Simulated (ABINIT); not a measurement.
Crystal: BeTe.

```
Te Be
1.0
     0.00000    2.77000    2.77000
     2.77000    0.00000    2.77000
     2.77000    2.77000    0.00000
Te Be
1 1
Direct
  0.75000 0.75000 0.75000
  0.00000 0.00000 0.00000
```

Base run:

- Program: ABINIT 10.8.3 (patched build)
- Functional: AM05
- Potentials or basis: JTH PAW PBE v2.0
- Cutoff: 517 eV
- k mesh: 8 × 8 × 8
- Occupations: fermi-dirac, width 0.05 eV
- Spin: no spin polarisation

Its results: band gap on the k mesh 1.80 eV, indirect (least direct gap 3.62 eV); pressure 2.7 GPa.

Task: The run is repeated on the same cell with these changes: functional from AM05 to SCAN; cutoff from 517 eV to 626 eV; fine-grid cutoff from 1034.03 eV to 1224.51 eV. What comes out?

Result: Band gap on the k mesh 2.09 eV, indirect (least direct gap 3.98 eV); pressure 3.6 GPa.

Caveats: the PAW data sets were made with another functional, which shifts forces and pressure a little; spin-orbit coupling is left out, which moves the levels of the heavy elements.

Wall times with 2 atoms in the input: AM05 band structure, 41 s on one thread of Arm Neoverse V1; SCAN band structure, 3.6 min on one thread of Arm Neoverse N1. Launch command: `abinit run.abi > log 2>&1`. Each time covers all that its run computed. The hosts were shared with other jobs, which can slow a run.
